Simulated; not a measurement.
# TiSi: why energy differences converge before total energies

Theory: DFT PBE, scalar-relativistic, plane waves, PAW.

```yaml
crystal:
  lattice:
    - [3.79895, 0.00000, 0.00000]
    - [0.00000, 1.80670, 2.13948]
    - [0.00000, -1.80670, 2.13948]
  atoms:
    - { symbol: Ti, position: [0.00000, 0.04484, 0.04484] }
    - { symbol: Si, position: [0.50000, 0.55666, 0.55666] }
```

```
Γ-centred k-mesh : 12×16×16
occupation rule  : Gaussian smearing, 0.1 eV
spin treatment   : unpolarised
```

A second cell has all atoms moved and the lattice slightly strained:

```yaml
crystal:
  lattice:
    - [3.80857, -0.00309, 0.00726]
    - [0.00262, 1.81996, 2.14759]
    - [0.00556, -1.77657, 2.11095]
  atoms:
    - { symbol: Ti, position: [0.02486, 0.00059, 0.04111] }
    - { symbol: Si, position: [0.48513, 0.58434, 0.57323] }
```

It ran on a 8×10×10 mesh, another than the first cell's, which shifts the difference by nearly the same amount at every cutoff. Both were run at several values of the cutoff; energies per atom at zero smearing, errors against the largest value (600 eV), which isn't proved converged itself.

| cutoff | error, first cell (meV) | error, second cell (meV) |
| --- | --- | --- |
| 200 eV | 2821.11 | 2819.79 |
| 250 eV | 509.49 | 509.62 |
| 300 eV | 71.65 | 72.82 |
| 350 eV | 6.43 | 6.46 |
| 420 eV | 0.80 | 0.82 |

**Question.** At the largest value the second cell lies 80.56 meV/atom above the first. What is the error of that difference at each value, and where does each quantity come within 1 meV/atom?

**Answer.** The error of the difference is the second cell's error less the first's:
| cutoff | difference (meV) | its error (meV) |
| --- | --- | --- |
| 200 eV | 79.24 | -1.32 |
| 250 eV | 80.68 | 0.13 |
| 300 eV | 81.72 | 1.16 |
| 350 eV | 80.58 | 0.03 |
| 420 eV | 80.58 | 0.02 |

The first cell's total energy stays within 1 meV/atom from 420 eV on, the difference from 350 eV on. Most of the error cancels, by a factor of about 240 in the median. A missing short wave mostly misdescribes the region near each nucleus, which both cells share; what doesn't cancel comes largely from the change of volume and bonding.

Run times: 12 timed runs behind this (PBE single point; inputs of 2 atoms) took 7.6 to 25 s of wall time each (median 12 s), on one thread of Intel Xeon Platinum 8259CL (Skylake/Cascade Lake). Launch command: `dft run input.yaml --threads 1 --pin off --max-ram 2560MiB --backend cpu --events-out ev --progress --plain --runs-dir out`. The hosts were shared with other jobs. The program was a development build.
